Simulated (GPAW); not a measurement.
Crystal: CaC2.

```xyz
3
Lattice="-1.9343 1.9343 3.2021 1.9343 -1.9343 3.2021 1.9343 1.9343 -3.2021" Properties=species:S:1:pos:R:3 pbc="T T T"
Ca    0.0000    0.0000    0.0000
C     0.0000    0.0000    2.5752
C     0.0000    0.0000    3.8290
```

The cell comes from a database or a generator and needn't be the stable form of this composition.

| Item | Value |
| --- | --- |
| Program | GPAW 26.7.0 |
| Task | relaxation of cell and atoms |
| Functional | PBEsol |
| Dispersion | D3(BJ)+ATM |
| Potentials or basis | PAW data sets generated in the run's folder for this functional |
| Cutoff | 800 eV |
| Basis | pw |
| k mesh | 6 × 6 × 6 |
| Occupations | fermi-dirac, width 0.05 eV |
| Spin | no spin polarisation |

At the start: pressure -2.8 GPa; volume 15.97 Å³/atom.

Question: Where does the relaxation end?

Answer: Over 11 steps the energy falls by 10.4 meV/atom and the volume is 15.02 Å³/atom (-6.0 %); space group I4/mmm (No. 139, to 0.05 Å).

The path:
| step | energy change (eV) | largest force (eV/Å) | pressure (GPa) | volume (Å³) |
| --- | --- | --- | --- | --- |
| 1 | 0.0000 | 0.6402 | -2.76 | 47.92 |
| 2 | -0.0031 | 0.6823 | -4.19 | 47.73 |
| 3 | -0.0111 | 0.2130 | -3.27 | 47.46 |
| 4 | -0.0246 | 0.4304 | -1.02 | 46.34 |
| 5 | -0.0289 | 0.3258 | 0.00 | 45.54 |
| 6 | -0.0298 | 0.0546 | 0.09 | 45.24 |
| 7 | -0.0302 | 0.0574 | -0.02 | 45.19 |
| 8 | -0.0307 | 0.1592 | -0.15 | 45.13 |
| 9 | -0.0311 | 0.1582 | -0.17 | 45.07 |
| 10 | -0.0313 | 0.0681 | -0.08 | 45.05 |
| 11 | -0.0313 | 0.0105 | -0.01 | 45.05 |

Final structure:
```
Ca C
1.0
    -1.88901    1.88901    3.15620
     1.88901   -1.88901    3.15620
     1.88901    1.88901   -3.15620
Ca C
1 2
Cartesian
  0.0000 0.0000 0.0000
  0.0000 0.0000 2.5265
  0.0000 0.0000 3.7859
```

Caveat: the real-space grid changes only in steps as the cell moves.

Timing: a run of the GPAW calculation behind this (3 atoms in its input) took 3.5 min of wall time on one thread of Arm Neoverse V2. The host was shared with other jobs, which can slow a run.
